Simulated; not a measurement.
# NaGa$_{4}$ at several levels of theory

One geometry, relaxed with PBE, and single points on it; plane waves with PAW potentials, scalar-relativistic unless the row names spin-orbit coupling. No spin polarisation. Meshes are on the primitive cell of 5 atoms. Gaps are the least over mesh and band path; pressure is positive in compression. Smearing is Gaussian, 0.10 eV.

```yaml
crystal:
  lattice:
    - [-2.13657, 2.13657, 5.66798]
    - [2.13657, -2.13657, 5.66798]
    - [2.13657, 2.13657, -5.66798]
  atoms:
    - { symbol: Na, position: [0.00000, 0.00000, 0.00000] }
    - { symbol: Ga, position: [0.38929, 0.38929, 0.00000] }
    - { symbol: Ga, position: [0.61071, 0.61071, 0.00000] }
    - { symbol: Ga, position: [0.75000, 0.25000, 0.50000] }
    - { symbol: Ga, position: [0.25000, 0.75000, 0.50000] }
```

```json
{"level": "PBE", "cutoff (eV)": "420", "k mesh": "12×12×12", "gap (eV)": "0", "pressure (GPa)": "0.0", "rough cost with bands (core-min)": "2.2"}
```

What do r2SCAN, PBE with spin-orbit coupling, LDA give on the same cell?

| level | cutoff (eV) | k mesh | gap (eV) | pressure (GPa) | rough cost with bands (core-min) |
| --- | --- | --- | --- | --- | --- |
| r2SCAN | 500 | 12×12×12 | 0 | -2.6 | 4 |
| PBE with spin-orbit coupling | 420 | 12×12×12 | 0 | 0.0 | 6 |
| LDA | 420 | 12×12×12 | 0 | -4.4 | 2.1 |